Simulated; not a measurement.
**Run record: phonons of NaBi (P4/mmm)**

Method: PBEsol, PAW on the program's default frozen-core files (fitted under PBE), scalar-relativistic.

The cell is the relaxed one with its volume scaled by 0.97.

The structure is one entry of a database and needn't be the stable phase.

Command line:

```sh
dft run input.yaml --threads 1 --pin off --max-ram 3072MiB --backend cpu --events-out ev --progress --plain --runs-dir out
```

Input file:

```yaml
crystal:
  lattice:
    - [3.36031699114, 0.0, 0.0]
    - [0.0, 3.36031699114, 0.0]
    - [0.0, 0.0, 4.7874471352]
  atoms:
    - { symbol: Na, position: [0.5, 0.5, 0.5] }
    - { symbol: Bi, position: [0.0, 0.0, 0.0] }
kpoints:
  mp_grid: { grid: [10, 10, 8] }
scf:
  occupations: { method: fermi_dirac, width: 0.1 }
hamiltonian:
  xc: pbesol
  pseudopotentials: { kind: paw }
phonons:
  qmesh: [2, 2, 2]
  qpath:
    path:
      - [0.0, 0.0, 0.0]
      - [0.0, 0.5, 0.0]
      - [0.5, 0.5, 0.0]
      - [0.0, 0.0, 0.0]
      - [0.0, 0.0, 0.5]
      - [0.0, 0.5, 0.5]
      - [0.5, 0.5, 0.5]
      - [0.0, 0.0, 0.5]
      - [0.0, 0.5, 0.0]
    npoints: 6
  temperatures: { t_min: 0, t_max: 1000, t_step: 100 }
```

Output (shortened where marked):

```
Warning: RAYON_NUM_THREADS=1 ignored (pool sized by the plan → 1); use --threads N
Engine: dft, aarch64-unknown-linux-gnu
Pseudopotentials: kind: paw
Pseudopotential: Na, paw, valence charge 9, recommended cutoff 420 eV (normal), Na.paw
Pseudopotential: Bi, paw, valence charge 15, recommended cutoff 420 eV (normal), Bi.paw
Functional definition: PBEsol
  exchange = pbesol_x
  correlation = pbesol_c
Crystal: 8 atoms, lattice volume = 216.234 Å³
Basis set: ecut = 420 eV, 4255 PW (Γ), exchange–correlation on 48×90×128 points (8 copies of the dense FFT grid, shifted against one another)
Bands: 58, of which v1, the nominal top of the filled ones, is band 48 counted from 1 (47 counted from 0)
Symmetry: 32 space group operations
k-points: 54 of 200
Non-local potential: Na, projectors of the file, l = 0: 3, l = 1: 2, l = 2: 1
Non-local potential: Bi, projectors of the file, l = 0: 2, l = 1: 2, l = 2: 2, l = 3: 2
PAW form: soft (Blöchl's): semilocal exchange-correlation on the pseudo side does not see the compensation charge
[... 136 lines left out ...]
--- Phonons (by wavevector): 6 wavevectors in 2 supercells ---
  supercell 1 (4 cells, vectors [1, 0, 0], [0, 2, 0], [0, 0, 2] in multiples of the cell's): 4 displaced members by 0.0025 Å; free energy -54874.059671 eV; taken off its force constants: by the sum rule 8.5e-4, by the ...
  symmetry images taken by strict's conditions (phonons.symmetry_images: auto; settled by no image being taken that strict refuses)
  supercell 2 (4 cells, vectors [1, -1, 0], [0, 2, 0], [0, 0, 2] in multiples of the cell's): 2 displaced members by 0.0025 Å; free energy -54874.059671 eV; taken off its force constants: by the sum rule 8.0e-4, by the ...
  symmetry images taken by strict's conditions (phonons.symmetry_images: auto; settled by no image being taken that strict refuses)
  q = [0.0000, 0.0000, 0.0000] (star 1, supercell 1; hermiticity 2.50e-52, symmetrization 4.08e-6): -0.00 -0.00 0.00 109.99 109.99 170.68
  q = [0.0000, 0.0000, -0.5000] (star 1, supercell 1; hermiticity 1.02e-16, symmetrization 8.34e-6): 34.86 34.86 60.01 101.91 101.91 158.24
  q = [0.0000, -0.5000, 0.0000] (star 2, supercell 1; hermiticity 1.02e-16, symmetrization 4.51e-36): 42.52 52.61 58.62 93.05 152.14 175.11
  q = [0.0000, -0.5000, -0.5000] (star 2, supercell 1; hermiticity 1.49e-16, symmetrization 2.26e-36): 36.91 46.98 53.51 94.04 160.78 175.71
  q = [-0.5000, -0.5000, 0.0000] (star 1, supercell 2; hermiticity 9.97e-17, symmetrization 3.26e-16): 41.22 41.22 65.09 148.85 168.59 168.59
  q = [-0.5000, -0.5000, -0.5000] (star 1, supercell 2; hermiticity 7.76e-17, symmetrization 3.26e-16): 53.27 53.27 58.81 147.02 166.03 166.03
  joined force constants: q→R imaginary residual 1.79e-17
  density of states and harmonic sums: on the 18×18×14 q-mesh, interpolated from the force constants of a 2×2×2 supercell (no non-analytic term)
  largest difference from the sums on the solved wave vectors: F 1.04e-1 eV, S 1.37e-4 and C_V 3.23e-5 eV/K
```

The calculation finished and met its thresholds.

### Harmonic thermodynamics

Harmonic phonons of a crystal by Kohn-Sham DFT at the given cell, standard atomic masses, acoustic sum rule imposed; negative wavenumbers are unstable modes; sums over wave vectors interpolated from the q mesh.

```
Zero point energy : 17.59 meV/atom
```

```
temperature (K)  phonon heat capacity (k_B/atom)  phonon entropy (k_B/atom)  phonon free energy (meV/atom)
            100                            2.504                      2.899                           5.75
            200                            2.856                      4.778                         -28.09
            300                            2.934                      5.954                         -74.65
            400                            2.962                      6.802                         -129.8
            500                            2.976                      7.465                         -191.4
            600                            2.983                      8.008                         -258.1
            700                            2.987                      8.468                         -329.1
            800                             2.99                      8.868                         -403.9
            900                            2.992                       9.22                         -481.8
           1000                            2.994                      9.535                         -562.7
```

### Phonons on the q mesh

One row a degenerate set, branches counted upwards.

```
Unstable phonons : no
```

```csv
point,q a (r.l.u.),q b (r.l.u.),q c (r.l.u.),branch,phonon wavenumber (cm⁻¹),degeneracy
Gamma,0,0,0,4,110,2
Gamma,0,0,0,6,170.7,1
X,0.5,0,0,1,42.5,1
X,0.5,0,0,2,52.6,1
X,0.5,0,0,3,58.6,1
X,0.5,0,0,4,93,1
X,0.5,0,0,5,152.1,1
X,0.5,0,0,6,175.1,1
M,0.5,0.5,0,1,41.2,2
M,0.5,0.5,0,3,65.1,1
M,0.5,0.5,0,4,148.8,1
M,0.5,0.5,0,5,168.6,2
Z,0,0,0.5,1,34.9,2
Z,0,0,0.5,3,60,1
Z,0,0,0.5,4,101.9,2
Z,0,0,0.5,6,158.2,1
R,0.5,0,0.5,1,36.9,1
R,0.5,0,0.5,2,47,1
R,0.5,0,0.5,3,53.5,1
R,0.5,0,0.5,4,94,1
R,0.5,0,0.5,5,160.8,1
R,0.5,0,0.5,6,175.7,1
A,0.5,0.5,0.5,1,53.3,2
A,0.5,0.5,0.5,3,58.8,1
A,0.5,0.5,0.5,4,147,1
A,0.5,0.5,0.5,5,166,2
```

Zone-centre phonons:

Optical zone-centre levels upwards with Mulliken labels, activity, and the element with most of the kinetic energy.

| Item | Value |
| --- | --- |
| Point group | 4/mmm |

```
number  phonon wavenumber (cm⁻¹)  label  infrared  raman  lead element
     1                       110     Eu       yes     no            Na
     2                     170.7    A2u       yes     no            Na
```

Keep in mind: frozen-core PAW files fitted under PBE, their cores solved anew for the functional of the run; responses of metals move with mesh and smearing; no spin-orbit coupling on heavy atoms; cell scaled away from its relaxed volume; coarse q mesh; activity by symmetry alone, a metal screens infrared modes.

Cost: 7.3 min on 1 thread of Arm Neoverse V2 (shared host), peak memory 1.2 GiB.
